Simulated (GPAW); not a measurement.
# Au (Fm-3m) in GPAW: further runs

The runs below take Au through equation of state, band structure, with PBE, SCAN, revTPSS, TASK, RPBE+D3(BJ).

All numbers are computed with GPAW 26.7.0; they aren't measurements. Logs are shortened: lines on timing, memory, paths and dates and some standing lists are left out, and cuts for length are marked. The log counts tension as positive stress, the text compression.

## 1. The structure

The structure is cubic, space group Fm-3m (No. 225). The conventional cell has a = 4.070 Å, b = 4.070 Å, c = 4.070 Å, α = 90.00°, β = 90.00°, γ = 90.00°. Around Au (site symmetry m-3m) lie 12 Au at 2.88 Å.

## 2. Equation of state, PBE

File run.py:

```python
from ase.eos import EquationOfState
from ase.io import Trajectory, read
from ase.units import GPa
from gpaw import GPAW, PW, setup_paths

setup_paths.insert(0, '.')

atoms = read('POSCAR')

traj = Trajectory('eos.traj', 'w')
volumes, energies = [], []
for x in [0.94, 0.96, 0.98, 1.0, 1.02, 1.04, 1.06]:
    a = atoms.copy()
    a.set_cell(atoms.cell * x**(1 / 3), scale_atoms=True)
    calc = GPAW(mode=PW(600),
                xc='PBE',
                kpts={'size': (11, 11, 11), 'gamma': True},
                occupations={'name': 'fermi-dirac', 'width': 0.05},
                nbands=14,
                convergence={'density': 1e-05, 'energy': 1e-05},
                maxiter=150,
                txt=f'eos-{x:.2f}.txt')
    a.calc = calc
    energies.append(a.get_potential_energy(force_consistent=True))
    volumes.append(a.get_volume())
    p = -a.get_stress()[:3].mean() / GPa
    calc.write(f'eos-{x:.2f}.gpw')
    traj.write(a)
    print(f'{x:.2f} {volumes[-1]:10.4f} A^3 {energies[-1]:14.6f} eV {p:9.3f} GPa', flush=True)

v0, e0, B = EquationOfState(volumes, energies, eos='birchmurnaghan').fit()
print(f'V0 = {v0:.4f} A^3, E0 = {e0:.6f} eV, B0 = {B / GPa:.2f} GPa')
```

File POSCAR:

```
Au
1.0
    0.0000000000      2.0350000000      2.0350000000
    2.0350000000      0.0000000000      2.0350000000
    2.0350000000      2.0350000000      0.0000000000
Au
1
Direct
    0.0000000000      0.0000000000      0.0000000000
```

Potentials or basis: PAW data sets generated in the run's folder for this functional, pw.

Launch:

```
> gpaw-setup -f PBE Au
> OMP_NUM_THREADS=1 python run.py
```

Log:

```text
__  _  _
 | _ |_)|_||  |
 |__||  | ||/\| - 26.7.0

Input parameters:
  mode=PW(ecut=600.0),
  convergence={'density': 1e-05, 'energy': 1e-05},
  kpts=MonkhorstPack(size=(11, 11, 11), gamma=True),
  maxiter=150,
  nbands=14,
  occupations=Occupations(name='fermi-dirac', width=0.05),
  xc=XC(name='PBE')

Diagonalizing LCAO Hamiltonian
Converting LCAO to pw mode

       Au

Atoms  # Å, Bohr magnetons
|   | symbol |        x |        y |        z |    initial magnetic moments |
|---|--------|----------|----------|----------|-----------------------------|
| 0 |     Au | 0.000000 | 0.000000 | 0.000000 | ( 0.0000,  0.0000,  0.0000) |

Unit cell  # Å
| periodic |        x |        y |        z |  lengths |    angles |
|----------|----------|----------|----------|----------|-----------|
|      yes | 0.000000 | 1.993458 | 1.993458 | 2.819175 | 60.000000 |
|      yes | 1.993458 | 0.000000 | 1.993458 | 2.819175 | 60.000000 |
|      yes | 1.993458 | 1.993458 | 0.000000 | 2.819175 | 60.000000 |

Number of symmetries: 48
Symmetry operations  # r_c * U_cc + t_c -> r_c
|    | kind |            matrix            |
|----|------|------------------------------|
|  0 |  σ   |  1, 0, 0,  1, 0,-1,  1,-1, 0 |
|  1 |  C2  |  1, 0, 0,  1,-1, 0,  1, 0,-1 |
|  2 |  E   |  1, 0, 0,  0, 1, 0,  0, 0, 1 |
|  3 |  σ   |  1, 0, 0,  0, 0, 1,  0, 1, 0 |
|  4 |  C4  |  1, 0,-1,  1, 0, 0,  1,-1, 0 |
|  5 |  S6  |  1, 0,-1,  1,-1, 0,  1, 0, 0 |
|  6 |  σ   |  1, 0,-1,  0, 1,-1,  0, 0,-1 |
|  7 |  C3  |  1, 0,-1,  0, 0,-1,  0, 1,-1 |
|  8 |  S6  |  1,-1, 0,  1, 0, 0,  1, 0,-1 |
|  9 |  C4  |  1,-1, 0,  1, 0,-1,  1, 0, 0 |
| 10 |  C3  |  1,-1, 0,  0,-1, 1,  0,-1, 0 |
| 11 |  σ   |  1,-1, 0,  0,-1, 0,  0,-1, 1 |
| 12 |  σ   |  0, 1, 0,  1, 0, 0,  0, 0, 1 |
| 13 |  C4  |  0, 1, 0,  0, 1,-1, -1, 1, 0 |
| 14 |  C3  |  0, 1, 0,  0, 0, 1,  1, 0, 0 |
| 15 |  S6  |  0, 1, 0, -1, 1, 0,  0, 1,-1 |
| 16 |  C2  |  0, 1,-1,  1, 0,-1,  0, 0,-1 |
| 17 |  σ   |  0, 1,-1,  0, 1, 0, -1, 1, 0 |
| 18 |  S4  |  0, 1,-1,  0, 0,-1,  1, 0,-1 |
| 19 |  C4  |  0, 1,-1, -1, 1, 0,  0, 1, 0 |
| 20 |  C3  |  0, 0, 1,  1, 0, 0,  0, 1, 0 |
| 21 |  σ   |  0, 0, 1,  0, 1, 0,  1, 0, 0 |
| 22 |  S6  |  0, 0, 1,  0,-1, 1, -1, 0, 1 |
| 23 |  C4  |  0, 0, 1, -1, 0, 1,  0,-1, 1 |
| 24 |  S4  |  0, 0,-1,  1, 0,-1,  0, 1,-1 |
| 25 |  C3  |  0, 0,-1,  0, 1,-1,  1, 0,-1 |
| 26 |  C2  |  0, 0,-1,  0,-1, 0, -1, 0, 0 |
| 27 |  S6  |  0, 0,-1, -1, 0, 0,  0,-1, 0 |
| 28 |  S4  |  0,-1, 1,  1,-1, 0,  0,-1, 0 |
| 29 |  C4  |  0,-1, 1,  0, 0, 1, -1, 0, 1 |
| 30 |  C2  |  0,-1, 1,  0,-1, 0,  1,-1, 0 |
| 31 |  σ   |  0,-1, 1, -1, 0, 1,  0, 0, 1 |
| 32 |  C3  |  0,-1, 0,  1,-1, 0,  0,-1, 1 |
| 33 |  S6  |  0,-1, 0,  0, 0,-1, -1, 0, 0 |
| 34 |  S4  |  0,-1, 0,  0,-1, 1,  1,-1, 0 |
| 35 |  C2  |  0,-1, 0, -1, 0, 0,  0, 0,-1 |
| 36 |  C2  | -1, 1, 0,  0, 1, 0,  0, 1,-1 |
| 37 |  S6  | -1, 1, 0,  0, 1,-1,  0, 1, 0 |
| 38 |  S4  | -1, 1, 0, -1, 0, 1, -1, 0, 0 |
| 39 |  C3  | -1, 1, 0, -1, 0, 0, -1, 0, 1 |
| 40 |  S6  | -1, 0, 1,  0, 0, 1,  0,-1, 1 |
| 41 |  C2  | -1, 0, 1,  0,-1, 1,  0, 0, 1 |
| 42 |  C3  | -1, 0, 1, -1, 1, 0, -1, 0, 0 |
| 43 |  S4  | -1, 0, 1, -1, 0, 0, -1, 1, 0 |
| 44 |  C2  | -1, 0, 0,  0, 0,-1,  0,-1, 0 |
| 45 |  i   | -1, 0, 0,  0,-1, 0,  0, 0,-1 |
| 46 |  σ   | -1, 0, 0, -1, 1, 0, -1, 0, 1 |
| 47 |  C2  | -1, 0, 0, -1, 0, 1, -1, 1, 0 |

BZ-sampling:
  Number of BZ points: 1331
  Number of IBZ points: 56

  Monkhorst-Pack size: [11, 11, 11]
  Monkhorst-Pack shift: [0, 0, 0]

K-points  # in reciprocal-cell coordinates
|     |                                coordinates |     weight |
|-----|--------------------------------------------|------------|
|   0 | (  0.00000000,   0.00000000,   0.00000000) | 0.00075131 |
|   1 | (  0.09090909,   0.09090909,   0.00000000) | 0.00450789 |
|   2 | (  0.09090909,   0.09090909,   0.09090909) | 0.00601052 |
|   3 | (  0.18181818,   0.09090909,   0.09090909) | 0.00901578 |
|   4 | (  0.18181818,   0.18181818,   0.00000000) | 0.00450789 |
|   5 | (  0.18181818,   0.18181818,   0.09090909) | 0.01803156 |
|   6 | (  0.18181818,   0.18181818,   0.18181818) | 0.00601052 |
|   7 | (  0.27272727,   0.18181818,   0.09090909) | 0.01803156 |
|   8 | (  0.27272727,   0.18181818,   0.18181818) | 0.01803156 |
|   9 | (  0.27272727,   0.27272727,   0.00000000) | 0.00450789 |
| ... |                                            |            |
|  55 | (  0.45454545,   0.45454545,   0.45454545) | 0.00601052 |

Plane wave coefficients: 538
Cutoff: 600.0 eV

Spin-components: 1 (collinear spins)
Bands:           14
Projectors:      6
Spin-degeneracy: 2
Datatype:        complex128

Parallelization:
  kpt:    1
  domain: 1
  band:   1

Density:
  Valence electrons: 11.0
  Components: 1
  Grid points: [16 16 16]
  Charge: 0.0  # |e|

Potential:
  Grid points: [16 16 16]

species:
  Au:
    name:    Gold
    Z:       79.0
    valence: 11
    core:    68
    charge:  0.0  # [|e|]
    compensation charges:
      type: gauss
      rc: 0.42  # [Å]
      lmax: 2
    cutoffs:
      filter: 2.33  # [Å]
      core: 2.81  # [Å]
    projectors
    | kind |    occ | energy [eV] | rcut [Å] |
    |------|--------|-------------|----------|
    |   6s |  1.000 |      -5.728 |    1.323 |
    |   6p |  0.000 |      -0.775 |    1.323 |
    |   5d | 10.000 |      -6.891 |    1.323 |
    |    s |        |      21.484 |    1.323 |
    |    p |        |      26.436 |    1.323 |
    |    d |        |      20.321 |    1.323 |

    Using partial waves for Au as LCAO basis

Reference energy: -516598.273826  # eV

eigensolver:
  PPCG
  Converge bands: occupied
  niter=2

density mixing:
  MSR1-Mixer
  Pratt-step length: 0.05
  Maximum mixing coefficient: 0.75
  Old densities: 10
  SVD Regularization: 0.005
  Good broyden scale: 1.0
  Trust region scale: 1.0
  Backstep threshold: 4.0
  History deletion threshold: 6.0
  Fourier metric: weight=20.0, sigma=0.015

occupation numbers:
  Fermi-Dirac:
    width: 0.0500  # eV

poisson solver:
  ecut: 4800.0  # eV

xc functional:
  name: PBE with 2 nearest neighbor stencil

convergence criteria:
- Maximum integral of absolute [dens]ity change: 1e-05 electrons / valence electron
- Maximum [total energy] change in last 3 cyles: 1e-05 eV / valence electron
- Maximum integral of absolute [eigenst]ate change: 4e-08 eV^2 / valence electron
maximum number of iterations: 150

SCF iterations
|iter     | |      energy | eigst |  dens |
|---------|-|-------------|-------|-------|
|iter:   1| |   -3.273092 | -0.35 |       |
|iter:   2| |   -3.216821 | -2.78 | -1.10 |
|iter:   3| |   -2.989842 | -2.28 | -1.15 |
|iter:   4| |   -2.986736 | -4.27 | -2.08 |
|iter:   5| |   -2.985692 | -4.12 | -2.38 |
|iter:   6| |   -2.985686 | -7.00 | -3.74 |
|iter:   7| |   -2.985684c| -7.30 | -4.00 |
|iter:   8| |   -2.985684c| -8.86c| -5.18c|

Converged in 8 steps
Energy contributions relative to reference atoms: (reference = -516598.273826)

Energy contributions:
  Kinetic:           3.214377
  Coulomb:          -3.199129
  Zero:              0.164166
  External:          0.000000
  Xc:               -3.163868
  Entropy:          -0.002461
  Spinorbit:         0.000000
  ----------------------------
  Free energy:      -2.986915
  Extrapolated:     -2.985684

dipole moment: (-13.636789, -13.636789, -13.636789)  # |e|*Ang

Fermi level: 11.251
Eigenvalues  # (at kpt = [0.000, 0.000, 0.000])
| band index |      eig [eV] | occ [0-2] |
|------------|---------------|-----------|
|          0 |         0.628 |     2.000 |
|          1 |         6.159 |     2.000 |
|          2 |         6.159 |     2.000 |
|          3 |         6.159 |     2.000 |
|          4 |         7.874 |     2.000 |
|          5 |         7.874 |     2.000 |
|          6 |        27.085 |     0.000 |
|          7 |        31.327 |     0.000 |
|          8 |        31.327 |     0.000 |
|          9 |        31.327 |     0.000 |
|         10 |        35.409 |     0.000 |
|         11 |        40.539 |     0.000 |
|         12 |        40.539 |     0.000 |
|         13 |        40.539 |     0.000 |

No gap
No difference between direct/indirect transitions

Stress tensor  # eV/Ang^3
|         x |         y |         z |
|-----------|-----------|-----------|
| -0.180731 | -0.000000 |  0.000000 |
| -0.000000 | -0.180731 |  0.000000 |
|  0.000000 |  0.000000 | -0.180731 |

# Writing to eos-0.94.gpw (mode='')
```

It took 43 s on 1 thread of AMD EPYC 9R14 (Zen 4), shared host; peak memory 0.19 GiB.

What came out:

| Property | Result |
| --- | --- |
| Equilibrium volume | 18.19 Å³/atom (rough: see the caveat) |
| Bulk modulus | 139 GPa (rough) |

Energy against volume, from the lowest point:
| volume (Å³/atom) | energy (meV/atom) |
| --- | --- |
| 15.843 | 179.31 |
| 16.181 | 124.48 |
| 16.518 | 81.36 |
| 16.855 | 48.50 |
| 17.192 | 24.68 |
| 17.529 | 8.84 |
| 17.866 | 0.00 |

Caveat: with this Au data set, volumes or pressures lay over 1.5 % or 2 GPa off other programs in two to four cells of ten; the minimum lies near or beyond the end of the volumes run.

## 3. Equation of state, SCAN

run.py: that of step 2 with these lines changed.

```diff
@@ -3,7 +3,5 @@
 from ase.units import GPa
-from gpaw import GPAW, PW, setup_paths
+from gpaw import GPAW, PW
 
-setup_paths.insert(0, '.')
-
-atoms = read('POSCAR')
+atoms = read('Au.cif')
 
@@ -15,3 +13,3 @@
     calc = GPAW(mode=PW(600),
-                xc='PBE',
+                xc='MGGA_X_SCAN+MGGA_C_SCAN',
                 kpts={'size': (11, 11, 11), 'gamma': True},
```

File Au.cif:

```cif
data_Au
_cell_length_a 2.87792460
_cell_length_b 2.87792460
_cell_length_c 2.87792460
_cell_angle_alpha 60.00000000
_cell_angle_beta 60.00000000
_cell_angle_gamma 60.00000000
_space_group_name_H-M_alt 'P1'
_space_group_name_Hall 'P 1'
_space_group_IT_number 1
loop_
_space_group_symop_operation_xyz
'x,y,z'
loop_
_atom_site_label
_atom_site_type_symbol
_atom_site_symmetry_multiplicity
_atom_site_Wyckoff_symbol
_atom_site_fract_x
_atom_site_fract_y
_atom_site_fract_z
_atom_site_occupancy
Au1 Au 1 a 0.0000000000 0.0000000000 0.0000000000 1
```

Potentials or basis: GPAW PAW data sets (gpaw-data 1.2.1), pw.

Launch:

```
> OMP_NUM_THREADS=1 python run.py
```

Wall time 2.6 min (1 thread of AMD EPYC 9R14 (Zen 4), shared host); peak memory 0.85 GiB.

It converged, with:

* Equilibrium volume: 17.42 Å³/atom (rough: see the caveat)
* Bulk modulus: 165 GPa (rough)

Energy against volume, from the lowest point:
```
volume (Å³/atom)  energy (meV/atom)
          15.843              91.82
          16.181              53.82
          16.518              27.05
          16.855               9.92
          17.192               1.25
          17.529               0.00
          17.866               5.22
```

Caveat: with this Au data set, volumes or pressures lay over 1.5 % or 2 GPa off other programs in two to four cells of ten; the PAW data sets were made with another functional, which shifts forces and pressure a little.

## 4. Band structure, revTPSS, spin-orbit coupling, no magnetisation

File run.py:

```python
import numpy as np
from ase.dft.bandgap import bandgap
from ase.io import read, write
from ase.units import GPa
from gpaw import GPAW, PW
from gpaw.spinorbit import soc_eigenstates

atoms = read('Au.cif')

calc = GPAW(mode=PW(600),
            xc='MGGA_X_REVTPSS+MGGA_C_REVTPSS',
            kpts={'size': (11, 11, 11), 'gamma': True},
            occupations={'name': 'fermi-dirac', 'width': 0.05},
            nbands=14,
            convergence={'density': 1e-05, 'energy': 1e-05},
            eigensolver='davidson',
            maxiter=150,
            txt='gpaw.txt')
atoms.calc = calc
energy = atoms.get_potential_energy()
forces = atoms.get_forces()
stress = atoms.get_stress()
calc.write('gs.gpw')
write('result.traj', atoms)
print(f'Energy: {energy:.6f} eV')
print('Forces (eV/A):')
print(forces.round(4))
print('Stress (GPa):', (stress / GPa).round(3))
print('Fermi level:', round(calc.get_fermi_level(), 4), 'eV')
print(f'Gap: {bandgap(calc)[0]:.4f} eV, direct: {bandgap(calc, direct=True)[0]:.4f} eV')

path = atoms.cell.bandpath('GXWKGLUWLK,UX', npoints=80, eps=1e-4)
bs_calc = calc.fixed_density(kpts=path, symmetry='off', nbands=21,
                             convergence={'bands': 'CBM+6.0', 'eigenstates': 1e-6}, txt='bands.txt')
bs = bs_calc.band_structure()
bs.write('bs.json')
print(f'Gap on the path: {bandgap(bs_calc)[0]:.4f} eV')

soc = soc_eigenstates(bs_calc, theta=0, phi=0, ignore_xc_potential=True)
np.savetxt('soc_bands.dat', soc.eigenvalues(), fmt='%.4f')
mesh = soc_eigenstates('gs.gpw', theta=0, phi=0, ignore_xc_potential=True)
np.savetxt('soc_mesh.dat', mesh.eigenvalues(), fmt='%.4f')
print('Fermi level with spin-orbit coupling:', round(mesh.fermi_level, 4), 'eV')
```

Au.cif is that of step 3.

Potentials or basis: GPAW PAW data sets (gpaw-data 1.2.1), pw.

Launch:

```
> OMP_NUM_THREADS=1 python run.py
```

gpaw.txt:

```text
__  _  _
 | _ |_)|_||  |
 |__||  | ||/\| - 26.7.0

Input parameters:
  mode=PW(ecut=600.0),
  convergence={'density': 1e-05, 'energy': 1e-05},
  eigensolver=Davidson(niter=2),
  kpts=MonkhorstPack(size=(11, 11, 11), gamma=True),
  maxiter=150,
  nbands=14,
  occupations=Occupations(name='fermi-dirac', width=0.05),
  xc=XC(name='MGGA_X_REVTPSS+MGGA_C_REVTPSS')

Diagonalizing LCAO Hamiltonian
Converting LCAO to pw mode

       Au

Atoms  # Å, Bohr magnetons
|   | symbol |        x |        y |        z |    initial magnetic moments |
|---|--------|----------|----------|----------|-----------------------------|
| 0 |     Au | 0.000000 | 0.000000 | 0.000000 | ( 0.0000,  0.0000,  0.0000) |

Unit cell  # Å
| periodic |        x |        y |        z |  lengths |    angles |
|----------|----------|----------|----------|----------|-----------|
|      yes | 2.877925 | 0.000000 | 0.000000 | 2.877925 | 60.000000 |
|      yes | 1.438962 | 2.492356 | 0.000000 | 2.877925 | 60.000000 |
|      yes | 1.438962 | 0.830785 | 2.349816 | 2.877925 | 60.000000 |

Number of symmetries: 48
Symmetry operations  # r_c * U_cc + t_c -> r_c
|    | kind |            matrix            |
|----|------|------------------------------|
|  0 |  σ   |  1, 0, 0,  1, 0,-1,  1,-1, 0 |
|  1 |  C2  |  1, 0, 0,  1,-1, 0,  1, 0,-1 |
|  2 |  E   |  1, 0, 0,  0, 1, 0,  0, 0, 1 |
|  3 |  σ   |  1, 0, 0,  0, 0, 1,  0, 1, 0 |
|  4 |  C4  |  1, 0,-1,  1, 0, 0,  1,-1, 0 |
|  5 |  S6  |  1, 0,-1,  1,-1, 0,  1, 0, 0 |
|  6 |  σ   |  1, 0,-1,  0, 1,-1,  0, 0,-1 |
|  7 |  C3  |  1, 0,-1,  0, 0,-1,  0, 1,-1 |
|  8 |  S6  |  1,-1, 0,  1, 0, 0,  1, 0,-1 |
[... 152 lines left out ...]
|iter:   3| |   54.834308 | -2.02 | -1.01 |
|iter:   4| |   55.009923 | -3.08 | -1.01 |
|iter:   5| |   55.237947 | -2.42 | -1.12 |
|iter:   6| |   55.217675 | -2.40 | -1.50 |
|iter:   7| |   55.106581 | -2.90 | -1.59 |
|iter:   8| |   55.042706 | -3.66 | -1.31 |
|iter:   9| |   55.037638 | -5.30 | -1.23 |
|iter:  10| |   55.141513 | -3.32 | -1.22 |
|iter:  11| |   55.124655 | -4.18 | -1.36 |
|iter:  12| |   55.250905 | -2.65 | -1.33 |
|iter:  13| |   55.264682 | -2.88 | -1.82 |
|iter:  14| |   55.264669 | -4.43 | -3.14 |
|iter:  15| |   55.264695c| -5.71 | -3.29 |
|iter:  16| |   55.264699c| -7.13 | -3.64 |
|iter:  17| |   55.264698c| -8.52c| -4.45 |
|iter:  18| |   55.264698c| -9.59c| -5.17c|

Converged in 18 steps
Energy contributions relative to reference atoms: (reference = -516598.271109)

Energy contributions:
  Kinetic:          -3.556338
  Coulomb:           2.335514
  Zero:              0.321992
  External:          0.000000
  Xc:               56.164585
  Entropy:          -0.002110
  Spinorbit:         0.000000
  ----------------------------
  Free energy:      55.263644
  Extrapolated:     55.264698

dipole moment: (-19.680643, -11.362624, -8.034589)  # |e|*Ang

Fermi level: 10.031
Eigenvalues  # (at kpt = [0.000, 0.000, 0.000])
| band index |      eig [eV] | occ [0-2] |
|------------|---------------|-----------|
|          0 |         0.038 |     2.000 |
|          1 |         5.243 |     2.000 |
|          2 |         5.243 |     2.000 |
|          3 |         5.243 |     2.000 |
|          4 |         6.778 |     2.000 |
|          5 |         6.778 |     2.000 |
|          6 |        25.493 |     0.000 |
|          7 |        29.496 |     0.000 |
|          8 |        29.496 |     0.000 |
|          9 |        29.496 |     0.000 |
|         10 |        33.137 |     0.000 |
|         11 |        38.081 |     0.000 |
|         12 |        38.081 |     0.000 |
|         13 |        38.081 |     0.000 |

No gap
No difference between direct/indirect transitions

Forces  # eV/Ang
|       x |        y |        z |
|---------|----------|----------|
| 0.00000 | -0.00000 | -0.00000 |  # Au   0

Stress tensor  # eV/Ang^3
|         x |         y |         z |
|-----------|-----------|-----------|
| -0.020690 |  0.000000 |  0.000000 |
|  0.000000 | -0.020690 | -0.000000 |
|  0.000000 |  0.000000 | -0.020690 |

# Writing to gs.gpw (mode='')
```

bands.txt:

```text
Diagonalizing LCAO Hamiltonian
Converting LCAO to pw mode
convergence criteria:
- Maximum integral of absolute [eigenst]ate change: 1e-06 eV^2 / valence electron
maximum number of iterations: 150

SCF iterations
|iter     | |      energy | eigst |  dens |
|---------|-|-------------|-------|-------|
[... 87 lines left out ...]
         [0.41666667, 0.41666667, 0.66666667],
         [0.40277778, 0.40277778, 0.69444444],
         [0.38888889, 0.38888889, 0.72222222],
         [0.375     , 0.375     , 0.75      ],
         [0.625     , 0.25      , 0.625     ],
         [0.59375   , 0.1875    , 0.59375   ],
         [0.5625    , 0.125     , 0.5625    ],
         [0.53125   , 0.0625    , 0.53125   ],
         [0.5       , 0.        , 0.5       ]])),
  maxiter=150,
  nbands=21,
  occupations=Occupations(name='fermi-dirac', width=0.05),
  symmetry=Symmetry(point_group=False, time_reversal=False),
  xc=XC(name='MGGA_X_REVTPSS+MGGA_C_REVTPSS')
```

It took 54 s on 1 thread of AMD EPYC 9R14 (Zen 4), shared host; peak memory 0.33 GiB.

What came out:

```
Free energy             : 55.2636 eV
Pressure                : 3.3 GPa
Band gap along the path : none (metal or under the smearing width)
```

Levels at the corners of the path, in eV from the Fermi level:
| point | band 8 | band 9 | band 10 | band 11 | band 12 | band 13 |
| --- | --- | --- | --- | --- | --- | --- |
| Γ | -4.22 | -3.00 | -3.00 | -3.00 | -3.00 | 15.42 |
| X | -2.10 | -1.01 | -1.01 | 0.64 | 0.64 | 6.05 |
| W | -3.24 | -1.63 | -1.63 | 5.01 | 5.01 | 5.39 |
| K | -3.02 | -1.93 | -1.93 | 3.86 | 3.86 | 4.70 |
| Γ | -4.22 | -3.00 | -3.00 | -3.00 | -3.00 | 15.42 |
| L | -2.36 | -1.61 | -1.61 | -1.33 | -1.33 | 3.30 |
| U | -3.02 | -1.93 | -1.93 | 3.86 | 3.86 | 4.70 |
| W | -3.24 | -1.63 | -1.63 | 5.01 | 5.01 | 5.39 |
| L | -2.36 | -1.61 | -1.61 | -1.33 | -1.33 | 3.30 |
| K | -3.02 | -1.93 | -1.93 | 3.86 | 3.86 | 4.70 |
| U | -3.02 | -1.93 | -1.93 | 3.86 | 3.86 | 4.70 |
| X | -2.10 | -1.01 | -1.01 | 0.64 | 0.64 | 6.05 |

Caveat: with this Au data set, volumes or pressures lay over 1.5 % or 2 GPa off other programs in two to four cells of ten; spin-orbit coupling was added after a scalar SCF, so levels and gaps hold it while energy, forces, pressure and moments don't; this program's spin-orbit splittings come out too wide for heavy elements; the PAW data sets were made with another functional, which shifts forces and pressure a little.

(Part 1 of 2 ends here.)
